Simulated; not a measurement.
**LiAg**

```
Li Ag
1.0
    -2.32814    2.32814    3.02660
     2.32814   -2.32814    3.02660
     2.32814    2.32814   -3.02660
Li Ag
2 2
Direct
  0.25000 0.75000 0.50000
  0.50000 0.50000 0.00000
  0.75000 0.25000 0.50000
  0.00000 0.00000 0.00000
```

Atoms are numbered in the order listed.

Structure from Materials Project entry mp-1018026 (possibly hypothetical), not relaxed further.

Methods: DFT, PBE, all-electron LAPW, scalar-relativistic; DFT, PBE, PAW with the program's default frozen-core files, scalar-relativistic.

For LAPW: a Γ-centred 10×10×10 k mesh, Fermi–Dirac smearing of 0.08 eV, basis error target 1 meV/atom, no spin polarisation. PAW takes a cutoff of 420 eV at this cell. The runs share mesh, smearing and spin set-up. Values come from LAPW unless marked.

```yaml
Density_of_states_at_the_Fermi_level_0.2_eV_bin: 1.33 states/eV per cell
Bader_charges_from_the_PAW_run: Li1 +0.84, Ag3 -0.84 e
Volume_per_atom: 16.40 Å³
```

Problem. Löwdin charges (with 0.38 e of the cell spilling out of the atomic basis, so their sizes and signs hang on that basis): what does the calculation give?

Solution. Li1 0.25, Ag3 -0.06 e.

Problem. Predict this quantity. Band gap.

Solution. none: bands cross the Fermi level, a metal.

Problem. Pressure at this cell: what does the calculation give?

Solution. 15.5 kbar.

Time and hardware: of two timed runs behind this (inputs of 4 atoms), the shorter needed 26 s of wall time and the longer 44 s, on one thread (processor not recorded). Launch command: `dft run input.yaml --threads 1 --pin off --max-ram 3072MiB --backend cpu --events-out ev --progress --plain --runs-dir out`. The program was a development build.
